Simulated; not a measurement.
Relaxed bulk SrAl$_{4}$:

```
Sr Al
1.0
    -2.22945    2.22945    5.62879
     2.22945   -2.22945    5.62879
     2.22945    2.22945   -5.62879
Sr Al
1 4
Direct
  0.00000 0.00000 0.00000
  0.75000 0.25000 0.50000
  0.25000 0.75000 0.50000
  0.38376 0.38376 0.00000
  0.61624 0.61624 0.00000
```

Miller indices refer to the conventional cell of I4/mmm (No. 139), a = 4.459 Å, b = 4.459 Å, c = 11.258 Å, α = 90.00°, β = 90.00°, γ = 90.00°.

Consider the (001) slab of 8 planes, 9.8 Å thick with 15 Å of vacuum as cut; outer planes Al (top) and Al (bottom), all atoms relaxed.

Computed with DFT PBE, scalar-relativistic, plane waves, PAW. Cutoff 420 eV; k points 8×8×1 on the computed 10-atom cell (Γ-centred); Gaussian smearing, width 0.10 eV; no spin polarisation. The cell repeats along c with a dipole correction in the vacuum.

**Question.** Estimate the surface energy (mean of both faces).

**Answer.** 1.43 J/m².

**Question.** Give the work function.

**Answer.** 4.52 eV (top), 4.57 eV (bottom).

**Question.** Predict the dipole of the slab along +c, per cell.

**Answer.** 0.01 e·Å.

**Question.** The top two planes lie 1.309 Å apart in the bulk. How does relaxation change this?

**Answer.** The spacing becomes 1.462 Å (+11.8 %).

Time and hardware: 4 of the runs behind this (inputs of 5 to 10 atoms) took 11 s to 2 min of wall time each, on one thread of Intel Xeon 6975P-C (Granite Rapids), where recorded. Some hosts were shared, so the times are rough. The program was a development build.
